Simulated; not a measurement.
Write the native input for the program that does the following.

```
Task                : relaxation of cell and atoms
Functional          : PBEsol
Potentials or basis : built-in PAW
Cutoff              : 420 eV (not typed: the program's choice for these potentials)
k mesh              : 10 × 5 × 9
Occupations         : fermi-dirac, width 0.05 eV
Spin                : no spin polarisation
```

Crystal: GaAs.

```
As Ga
1.0
     2.67506    0.00000    0.00000
     0.00000    5.26948    0.00000
     0.00000    0.00000    2.82210
As Ga
1 1
Direct
  0.00000 0.00000 0.00061
  0.00000 0.50000 0.64939
```

Measurements of this composition are mostly on another form, of space group No. 216.

The input as run:

input.yaml

```yaml
crystal:
  lattice:
    - [2.675063, 0.0, 0.0]
    - [0.0, 5.269478, 0.0]
    - [0.0, 0.0, 2.8221]
  atoms:
    - { symbol: As, position: [0.0, 0.0, 0.000613] }
    - { symbol: Ga, position: [0.0, 0.5, 0.649387] }
hamiltonian:
  xc: pbesol
  pseudopotentials: { kind: paw }
kpoints:
  mp_grid: { grid: [10, 5, 9] }
scf:
  occupations: { method: fermi_dirac, width: 0.05 }
output:
  forces: true
  stress: true
  eigenvalues: true
relax:
  f_tol: 0.01
  max_steps: 40
  cell: { stress_tol: 0.05 }
```

Potentials or basis: built-in PAW.

Command:

```console
$ dft run input.yaml --threads 2 --pin off --max-ram 5632MiB --backend cpu --events-out ev --progress --plain --runs-dir out
```

Results of the run:

| Property | Result |
| --- | --- |
| Relaxed volume | 19.14 Å³/atom |
| Relaxed cell | a = 2.622 Å, b = 5.355 Å, c = 2.727 Å, α = 90.00°, β = 90.00°, γ = 90.00° |
| Space group after relaxing (to 0.05 Å) | Pmmm (No. 47) |
| Energy gained by relaxing | 29.0 meV/atom |
| Ionic steps | 9 |
| Pressure after relaxing | 0.0 GPa |
| Band gap on the k mesh | none (metal or under the smearing width) |

Caveat: the plane-wave basis is chosen anew once the cell has moved, so the energies of steps on either side of that aren't comparable; the PAW data sets come from PBE, with cores solved anew for the run's functional, which leaves a small shift of forces and pressure.

It took 22 s on 2 threads of Intel(R) Xeon(R) Platinum 8488C (Sapphire Rapids), with other jobs on the host, peak memory 0.46 GiB.
